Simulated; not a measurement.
Start of a relaxation, Cu put at a top Na site (Na, Im-3m (No. 229), (1 1 0) face):

```
CELL_PARAMETERS angstrom
3.60904 0.00000 0.00000
-1.20301 3.40264 0.00000
0.00000 0.00000 24.89355
ATOMIC_POSITIONS crystal
Na 0.50000 0.50000 0.34145
Na 0.00000 0.00000 0.45983
Na 0.50000 0.50000 0.57820
Cu 0.50000 0.50000 0.69791
```

Method: DFT PBEsol, scalar-relativistic, plane waves, PAW. Cutoff 420 eV; k points 9×9×1 on the computed 4-atom cell (Γ-centred); Gaussian smearing, width 0.10 eV; no spin polarisation. The cell repeats along c with a dipole correction in the vacuum.

Atoms 1 (counted from 1) are held. The cell is fixed. Force threshold 0.03 eV/Å.

```json
{"step": "1", "E − E_final (eV)": "0.063", "largest force (eV/Å)": "0.319"}
{"step": "2", "E − E_final (eV)": "0.037", "largest force (eV/Å)": "0.268"}
{"step": "3", "E − E_final (eV)": "0.003", "largest force (eV/Å)": "0.082"}
{"step": "4", "E − E_final (eV)": "0.001", "largest force (eV/Å)": "0.017"}
{"step": "5", "E − E_final (eV)": "0.000", "largest force (eV/Å)": "0.013"}
{"step": "6", "E − E_final (eV)": "0.000", "largest force (eV/Å)": "0.005"}
```

Task: What is the final structure?

Result:
```xyz
4
Lattice="3.6090 0.0000 0.0000 -1.2030 3.4026 0.0000 0.0000 0.0000 24.8935" Properties=species:S:1:pos:R:3 pbc="T T T"
Na    1.2030    1.7013    8.5000
Na    0.0000    0.0000   11.3509
Na    1.2030    1.7013   14.3060
Cu    1.2030    1.7013   16.9658
```

The end is the local minimum or symmetric point that this start leads to. The slab is only 5.9 Å thick, so the energy isn't converged with thickness.

Wall-clock times: PBEsol cell relaxation, 6.1 s on one thread of Intel Xeon Platinum 8488C (Sapphire Rapids); PBEsol relaxation (2 runs, 3 to 4 atoms), 17 s to 1.9 min each on one thread (processor not recorded). This isn't a like-for-like benchmark. Some hosts were shared with other jobs. The program was a development build.
